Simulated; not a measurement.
Input of a run:

File input.yaml:

```yaml
crystal:
  lattice:
    - [4.0919516368, 0.0, 0.0]
    - [-2.0459758184, 3.5437340685, 0.0]
    - [0.0, 0.0, 4.9927787]
  atoms:
    - { symbol: Cu, position: [0.6666666667, 0.3333333333, 0.16048787] }
    - { symbol: Cu, position: [0.3333333333, 0.6666666667, 0.83951213] }
    - { symbol: Al, position: [0.6666666667, 0.3333333333, 0.65007465] }
    - { symbol: Al, position: [0.3333333333, 0.6666666667, 0.34992535] }
    - { symbol: Al, position: [0.0, 0.0, 0.0] }
hamiltonian:
  xc: pbe
  pseudopotentials: { kind: paw }
kpoints:
  mp_grid: { grid: [8, 8, 6] }
scf:
  occupations: { method: fermi_dirac, width: 0.05 }
output:
  forces: true
  stress: true
  eigenvalues: true
relax:
  f_tol: 0.01
  max_steps: 40
  cell: { stress_tol: 0.05 }
```

Potentials or basis: built-in PAW.

Command:

```console
$ dft run input.yaml --threads 2 --pin off --max-ram 5632MiB --backend cpu --events-out ev --progress --plain --runs-dir out
```

(1) What does it give for the relaxed volume?

(2) Predict the space group after relaxing (to 0.05 Å).

(3) What does it give for the relaxed cell?

Answers

(1) 14.99 Å³/atom.

(2) P-3m1 (No. 164).

(3) a = 4.143 Å, b = 4.143 Å, c = 5.040 Å, α = 90.00°, β = 90.00°, γ = 120.00°.

Run time: the PBE cell relaxation behind this (5 atoms in its input) needed 20 s of wall time on 2 threads of Arm Neoverse V1, with a peak memory of 0.4 GiB. The host was shared, and the program was a development build.
